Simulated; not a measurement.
TiPd: frozen-core PAW against all-electron methods

```xyz
2
Lattice="3.1758 0.0000 0.0000 0.0000 3.1758 0.0000 0.0000 0.0000 3.1758" Properties=species:S:1:pos:R:3 pbc="T T T"
Ti    1.5879    1.5879    1.5879
Pd    0.0000    0.0000    0.0000
```

Atom numbers follow the list: Ti1, Pd2.

Structure from Materials Project entry mp-11546 (possibly hypothetical), not relaxed further.

Spin polarisation is left out, and whether a magnetic state lies lower isn't shown here.

Levels of theory: DFT, PBE, PAW with the program's default frozen-core files, scalar-relativistic; DFT, PBE, all-electron LAPW, scalar-relativistic.

For PAW: a Γ-centred 13×13×13 k mesh, Fermi–Dirac smearing of 0.05 eV, cutoff 420 eV, no spin polarisation. LAPW targets a basis error of 0.5 meV/atom. The runs share mesh, smearing and spin set-up. Plane-wave (PAW) pressures include the program's estimate of the Pulay term.

Stress and pressure are positive in compression.

Levels count from the Fermi level.

PAW results:

```csv
quantity,PAW
pressure (GPa),0.10
highest filled level at Γ (eV),-3.008
lowest empty level at Γ (eV),0.445
highest filled level at M (eV),-0.722
lowest empty level at M (eV),0.484
highest filled level at R (eV),-1.678
lowest empty level at R (eV),2.311
```

What does all-electron LAPW give for the same quantities?


| quantity | LAPW |
| --- | --- |
| pressure (GPa) | 0.06 |
| highest filled level at Γ (eV) | -3.007 |
| lowest empty level at Γ (eV) | 0.445 |
| highest filled level at M (eV) | -0.722 |
| lowest empty level at M (eV) | 0.483 |
| highest filled level at R (eV) | -1.678 |
| lowest empty level at R (eV) | 2.310 |

Time and hardware: of two timed runs behind this (inputs of 2 atoms), the shorter took 5.1 s of wall time and the longer 29 s, on one thread (processor not recorded). The program was a development build.
